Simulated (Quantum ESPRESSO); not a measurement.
# TiRh under changes of volume

One of the cells (14.955 Å³/atom); the others are scaled copies at fixed shape and fractional positions:

```xyz
2
Lattice="2.9880 0.0000 0.0000 0.0000 2.9880 0.0000 0.0000 0.0000 3.3500" Properties=species:S:1:pos:R:3 pbc="T T T"
Rh    0.0000    0.0000    0.0000
Ti    1.4940    1.4940    1.6750
```

| Property | Result |
| --- | --- |
| Program | Quantum ESPRESSO 7.5 |
| Functional | r2SCAN |
| Potentials or basis | SG15 PBE 1.2 |
| Cutoff | 952 eV |
| Density cutoff | 3810 eV |
| k mesh | 6 × 6 × 5 |
| Occupations | fermi-dirac, width 0.05 eV |
| Spin | no spin polarisation |

```tsv
volume (Å³/atom)	energy over the lowest point (meV/atom)	pressure (GPa)
14.057	20.86	10.6
14.356	5.85	5.4
14.656	0.00	0.8
14.955	?	?
15.254	12.05	-7.0
15.553	28.30	-10.3
15.852	50.44	-13.3
```

What does the run at 14.955 Å³/atom give?

Energy over the lowest point 2.35 meV/atom; pressure -3.3 GPa.

Worked out: A Birch-Murnaghan fit of order 3 (a polynomial in V^(-2/3)) to the other rows has its minimum at 14.71 Å³/atom with B0 = V·E''(V) = 211 GPa and B' = 4.4 at fixed shape and positions, which overstates the stiffness. It gives 2.36 meV/atom at 14.955 Å³/atom, against the run's 2.35, and -dE/dV = -3.3 GPa, against -3.3.

Energies are extrapolated to zero smearing.

Caveats: all runs use coarse meshes; the potentials were made for another functional, which shifts forces and pressure.

Cost: 7 timed runs behind this (r2SCAN single point; inputs of 2 atoms) took 93 s to 2.2 min of wall time each (median 1.8 min), on 2 MPI ranks of Arm Neoverse V2. Launch command: `OMP_NUM_THREADS=1 mpirun -n 2 pw.x -nk 2 -in pw.in > pw.out`. The hosts were shared with other jobs.
